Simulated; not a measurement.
## Polymorphs of K2PdC2

All numbers below come from DFT PBE, scalar-relativistic, plane waves, PAW. All cells share a 420 eV cutoff and Γ-centred k meshes spaced at most 0.3 Å⁻¹ (0.19 for metals, 2π included).

Temperature and zero-point effects are left out. Only the structures computed here compete, so a lower one can exist. No run is spin-polarised.

```tsv
#	started from	space group	atoms	V (Å³/atom)	ΔE (meV/atom)	gap on mesh (eV)
1	database cell	P-3m1 (No. 164)	5	24.6	0	1.39
2	ThCr2Si2 type, changed	I4/mmm (No. 139)	5	21.3	769	0.16
```

The lowest structure: Space group P-3m1 (No. 164), trigonal, a = 5.187 Å, c = 5.281 Å. K is coordinated by 3 C at 3.04 Å, 3 Pd at 3.34 Å, 3 C at 3.49 Å and 3 K at 3.79 Å (next K at 4.21 Å); Pd is coordinated by 2 C at 2.01 Å; around C lie 1 C at 1.27 Å. Its energy against the elements is -0.003 eV/atom. The zero of energy is the lowest elemental structures computed at the same level; no fitted shifts are applied.

```xyz
5
Lattice="5.1866 0.0000 0.0000 -2.5933 4.4918 0.0000 0.0000 0.0000 5.2815" Properties=species:S:1:pos:R:3 pbc="T T T"
K     2.5933    1.4973    3.8041
K     0.0000    2.9945    1.4774
Pd    0.0000    0.0000    0.0000
C     0.0000    0.0000    3.2760
C     0.0000    0.0000    2.0055
```

The second: Space group I4/mmm (No. 139), tetragonal, a = 4.670 Å, c = 9.785 Å. K is coordinated by 4 C at 2.95 Å, 4 K at 3.30 Å, 4 Pd at 3.38 Å and 4 C at 3.87 Å; Pd is coordinated by 8 C at 3.36 Å and 8 K at 3.38 Å; C is coordinated by 1 C at 1.27 Å.

Q: At what pressure would number 2, the only denser structure, take over if both were incompressible?

A: ΔE/ΔV is 769 meV/atom over 24.61 − 21.34 Å³/atom, about 38 GPa. This crude estimate ignores compression.

Time and hardware: 9 of the runs behind this took 2.5 s to 1.8 min of wall time each (median 4.8 s), on 1 to 4 threads of Arm Neoverse V1 or Intel Xeon Platinum 8488C (Sapphire Rapids), where recorded. Launch command of the longest: `dft run input.yaml --threads 1 --pin off --max-ram 2560MiB --backend cpu --events-out ev --progress --plain --runs-dir out`. Some hosts were shared, and the program was a development build.
